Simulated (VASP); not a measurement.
# BaO2 (I4/mmm) in VASP: further runs, part 2 of 2

VASP 6.6.1.

## 4. Single point, PBE

The input, run.py:

```python
from ase.calculators.vasp import Vasp
from ase.dft.bandgap import bandgap
from ase.spacegroup import crystal

atoms = crystal(
    ['Ba', 'O'],
    basis=[[0.0, 0.0, 0.0], [0.5, 0.5, 0.1093]],
    spacegroup=139,
    setting=1,
    cellpar=[3.8016, 3.8016, 6.7786, 90.0, 90.0, 90.0],
    primitive_cell=True,
)
calc = Vasp(
    directory='calc',
    xc='pbe',
    pp='PBE',
    setups='gw',
    prec='Accurate',
    encut=550,
    ediff=1e-06,
    ismear=0,
    sigma=0.1,
    lreal=False,
    lasph=True,
    nelm=80,
    algo='Normal',
    isif=2,
    lwave=False,
    lcharg=False,
    kpts=[10, 10, 10],
    gamma=True,
    nbands=18,
)
atoms.calc = calc

print('energy (eV):', atoms.get_potential_energy())
print('free energy (eV):', atoms.get_potential_energy(force_consistent=True))
print('forces (eV/A):')
print(atoms.get_forces())
print('stress (eV/A^3, Voigt):', atoms.get_stress())
print('Fermi level (eV):', calc.get_fermi_level())
gap, top, bottom = bandgap(calc)
print('band gap (eV):', gap, 'from (spin, k, band)', top, 'to', bottom)
```

Potentials or basis: VASP PAW PBE potentials, release 64 (Ba_sv_GW, O_GW).

The run is started by

```console
$ python run.py
```

Output:

```text
energy (eV): -18.90242804
free energy (eV): -18.90242804
forces (eV/A):
[[ 0.         0.        -0.       ]
 [-0.        -0.         0.1640528]
 [ 0.         0.        -0.1640528]]
stress (eV/A^3, Voigt): [-0.01546677 -0.01546677 -0.02486878  0.         -0.         -0.        ]
Fermi level (eV): 5.03957781
band gap (eV): 2.2691999999999997 from (spin, k, band) (0, np.int64(101), np.int64(10)) to (0, np.int64(101), np.int64(11))
```

OUTCAR:

```text
ENCUT = 550.000000
   EDIFF = 1.00e-06
   GGA = PE
   PREC = Accurate
   ISIF = 2
   ISMEAR = 0
   NELM = 80
   LASPH = .TRUE.
   LREAL = .FALSE.

 ion  position               nearest neighbor table
   1  0.000  0.000  0.000-
   2  0.609  0.609  0.000-   3 1.48
   3  0.391  0.391  0.000-   2 1.48

  LATTYP: Found a body centered tetragonal cell.
 ALAT       =     3.8016000000
 C/A-ratio  =     1.7830913300

  Lattice vectors:

 A1 = (  -1.9008000000,   1.9008000000,   3.3893000000)
 A2 = (   1.9008000000,  -1.9008000000,   3.3893000000)
 A3 = (   1.9008000000,   1.9008000000,  -3.3893000000)

Analysis of symmetry for initial positions (statically):
=====================================================================
 Subroutine PRICEL returns:
 Original cell was already a primitive cell.

 Routine SETGRP: Setting up the symmetry group for a
 body centered tetragonal supercell.

 Subroutine GETGRP returns: Found 16 space group operations
 (whereof 16 operations were pure point group operations)
 out of a pool of 16 trial point group operations.

The static configuration has the point symmetry D_4h.

Analysis of symmetry for dynamics (positions and initial velocities):
=====================================================================
 Subroutine PRICEL returns:
 Original cell was already a primitive cell.

 Routine SETGRP: Setting up the symmetry group for a
 body centered tetragonal supercell.

 Subroutine GETGRP returns: Found 16 space group operations
 (whereof 16 operations were pure point group operations)
 out of a pool of 16 trial point group operations.

The dynamic configuration has the point symmetry D_4h.

 Subroutine INISYM returns: Found 16 space group operations
 (whereof 16 operations are pure point group operations),
 and found     1 'primitive' translations

----------------------------------------------------------------------------------------

                                     Primitive cell

  volume of cell :      48.9827

  direct lattice vectors                    reciprocal lattice vectors
    -1.900800000  1.900800000  3.389300000     0.000000000  0.263047138  0.147523087
     1.900800000 -1.900800000  3.389300000     0.263047138  0.000000000  0.147523087
     1.900800000  1.900800000 -3.389300000     0.263047138  0.263047138  0.000000000

  length of vectors
     4.325902885  4.325902885  4.325902885     0.301590547  0.301590547  0.372004830

  position of ions in fractional coordinates (direct lattice)
[... 78 lines left out ...]
   LASPH  =      T    aspherical Exc in radial PAW
   ENCUT  =  550.0 eV  40.42 Ry    6.36 a.u.   8.27  8.27  8.27*2*pi/ulx,y,z
   NELM   =     80;   NELMIN=  2; NELMDL= -5     # of ELM steps
   EDIFF  = 0.1E-05   stopping-criterion for ELM
   LREAL  =      F    real-space projection
   EDIFFG = 0.1E-04   stopping-criterion for IOM
   NSW    =      0    number of steps for IOM
   IBRION =     -1    ionic relax: 0-MD 1-quasi-New 2-CG
   NFREE  =      0    steps in history (QN), initial steepest desc. (CG)
   ISIF   =      2    stress and relaxation
   ISYM   =      2    0-nonsym 1-usesym 2-fastsym
   POTIM  = 0.5000    time-step for ionic-motion
   TEBEG  =    0.0;   TEEND  =   0.0 temperature during run
   PSTRESS=    0.0 pullay stress
   NELECT =      22.0000    total number of electrons
   NUPDOWN=      -1.0000    fix difference up-down
   EMIN   =  10.00;   EMAX   =-10.00  energy-range for DOS
   EFERMI =   0.00;   METHOD = LEGACY
   ISMEAR =     0;   SIGMA  =   0.10  broadening in eV -4-tet -1-fermi 0-gaus
   EFERMI_NEDOS =   21; number of points for ismear=-14 and -15
   IALGO  =     38    algorithm
   IMIX   =      4    mixing-type and parameters
     AMIX     =   0.40;   BMIX     =  1.00
     AMIX_MAG =   1.60;   BMIX_MAG =  1.00
  volume/ion in A,a.u.               =      16.33       110.18
  Fermi-wavevector in a.u.,A,eV,Ry     =   1.253723  2.369192 21.385913  1.571820
  Thomas-Fermi vector in A             =   2.387562
   LORBIT       =      0    0 simple, 1 ext, 2 COOP (PROOUT), +10 PAW based schemes
   GGA     = PE    functional components
   LHFCALC =     F    Hartree Fock is set to
   AEXX    =    0.0000 exact exchange contribution
   IVDW    =     0    specifies the selected vdW correction
   LEPSILON=     F    determine dielectric tensor
   LRPA    =     F    only Hartree local field effects (RPA)
 non-spin polarized calculation
 Gauss-broadening in eV      SIGMA  =   0.10
  energy-cutoff  :      550.00
  volume of cell :       48.98
 maximum number of plane-waves:      1452
 NGX is ok and might be reduce to    36
   NGX = 17   NGY = 17   NGZ = 17

 number of electron      21.9999999 magnetization

 Free energy of the ion-electron system (eV)
  ---------------------------------------------------
  ext. energy  EPLUGINS =         0.00000000
  ---------------------------------------------------
  free energy    TOTEN  =       -18.90242804 eV

  energy without entropy =      -18.90242804  energy(sigma->0) =      -18.90242804

 E-fermi :   5.0396     XC(G=0): -10.2284

 val. band max:        4.6352705020   @ k =   0.5000   0.5000   0.5000
 cond. band min:       6.9044761901   @ k =   0.5000   0.5000   0.5000
 fundamental gap:      2.2692056881
 Fermi energy:         5.0395778127

 k-point     1 :       0.0000    0.0000    0.0000
  band No.  band energies     occupation
      1     -21.5459      2.00000
      2     -16.0460      2.00000
      3      -9.7442      2.00000
      4      -6.2476      2.00000
      5      -6.2427      2.00000
      6      -6.2427      2.00000
[... 481 lines left out ...]
      5      -6.7282      2.00000
      6      -6.3647      2.00000
[... 10 lines left out ...]
     17      13.6070      0.00000
     18      14.1203      0.00000

 [... further k-points ...]
[... 5 lines left out ...]
  --------------------------------------------------------------------------------------
  -------------------------------------------------------------------------------------
  Total        0.7576039      0.7576039      1.2181399      0.0000000     -0.0000000      0.0000000
  in kB       24.7804927     24.7804927     39.8441814      0.0000000     -0.0000000      0.0000000
  external PRESSURE =      29.8017222 kB  Pullay stress =       0.0000000 kB

 VOLUME and BASIS-vectors are now :
 -----------------------------------------------------------------------------
  energy-cutoff  :      550.00
  volume of cell :       48.98
      direct lattice vectors                 reciprocal lattice vectors
    -1.900800000  1.900800000  3.389300000     0.000000000  0.263047138  0.147523087
     1.900800000 -1.900800000  3.389300000     0.263047138  0.000000000  0.147523087
     1.900800000  1.900800000 -3.389300000     0.263047138  0.263047138  0.000000000

 POSITION                                       TOTAL-FORCE (eV/Angst)
 -----------------------------------------------------------------------------------
      0.00000      0.00000      0.00000         0.000000      0.000000     -0.000000
      0.00000      0.00000      4.13020        -0.000000     -0.000000      0.164053
      0.00000      0.00000      2.64840         0.000000      0.000000     -0.164053
 -----------------------------------------------------------------------------------
    total drift:                                0.000000      0.000000     -0.000000

  FREE ENERGIE OF THE ION-ELECTRON SYSTEM (eV)
  ---------------------------------------------------
  free  energy   TOTEN  =       -18.9024280366 eV

  energy  without entropy=      -18.9024280366  energy(sigma->0) =      -18.90242804
```

INCAR:

```text
ENCUT = 550.000000
SIGMA = 0.100000
EDIFF = 1.00e-06
ALGO = Normal
GGA = PE
PREC = Accurate
ISIF = 2
ISMEAR = 0
NBANDS = 18
NELM = 80
LASPH = .TRUE.
LCHARG = .FALSE.
LWAVE = .FALSE.
LREAL = .FALSE.
```

It took 90 s on 1 thread of Intel Xeon 6975P-C (Granite Rapids), shared host; peak memory 0.28 GiB.

Results:

```
Free energy            : -18.9024 eV
Pressure               : 3.0 GPa
Largest force          : 0.164 eV/Å
Band gap on the k mesh : 2.27 eV, direct
```

Forces on the atoms (eV/Å):
```
Ba   0.000  0.000  0.000
O    0.000  0.000  0.164
O    0.000  0.000 -0.164
```

Caveat: spin-orbit coupling is left out, which moves the levels of the heavy elements. A hybrid or GW would open this gap; PBE tends to underestimate it.

## 5. For comparison

An earlier run on the cell as given: functional PBE; potentials or basis VASP PAW PBE potentials, release 64 (Ba_sv, O); cutoff 520 eV; k mesh 10 × 10 × 10; occupations fermi-dirac, width 0.05 eV; no spin polarisation.

* Pressure: 5.1 GPa
* Largest force: 0.285 eV/Å
* Band gap on the k mesh: 2.16 eV, direct

## 6. The runs side by side

```tsv
task	level	potentials or basis	cell	cutoff (eV)	smearing	gap on the mesh (eV)	pressure (GPa)	largest force (eV/Å)
relaxation of cell and atoms	PBEsol	VASP PAW PBE potentials, release 64 (Ba_sv, O)	relaxed	600	fermi-dirac 0.05 eV	2.00	0.0	0.02
single point	PBE	VASP PAW PBE potentials, release 64 (Ba_sv_GW, O_GW)	as given	550	gaussian 0.1 eV	2.27	3.0	0.16
single point	PBE	VASP PAW PBE potentials, release 64 (Ba_sv, O)	as given	520	fermi-dirac 0.05 eV	2.16	5.1	0.29
```

Alike in all rows: no spin polarisation; k mesh 10 × 10 × 10.

Caveats: spin-orbit coupling is left out, which moves the levels of the heavy elements; the PAW data sets were made with another functional, which shifts forces and pressure a little (some runs).

Absolute energies hang on the potentials; compare differences alone.
